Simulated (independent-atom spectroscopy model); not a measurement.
Calculated for a thin film: kinematic factor at the mean atomic weight, Rutherford cross section in the laboratory frame with L'Ecuyer screening, area = atoms × cross section. Energy loss, isotope splitting and nuclear resonances are left out, resolution is ideal, and atoms about as light as the ion give no peak. Conditions: 3 MeV ⁷Li ions, scattering angle 165°.

Q: Which composition gives this spectrum?

```tsv
energy (keV)	relative intensity
1212	8.4
1871	31.5
2558	100.0
```

In this model the signal per atom, relative to the largest, is 0.0421 for the peak at 1212, 0.158 for the peak at 1871, 1.00 for the peak at 2558.

A. Yb₂Ni₁₂P₇
B. YbNi₄P₂
C. YbNi₂P₂
D. Yb₂Ni₂P₃

A: C. Assignments: 1212 P, 1871 Ni, 2558 Yb. Intensity over signal per atom gives P 8.4/0.0421 ≈ 200, Ni 31.5/0.158 ≈ 200, Yb 100.0/1.00 ≈ 100, in the ratio 2 : 2 : 1.
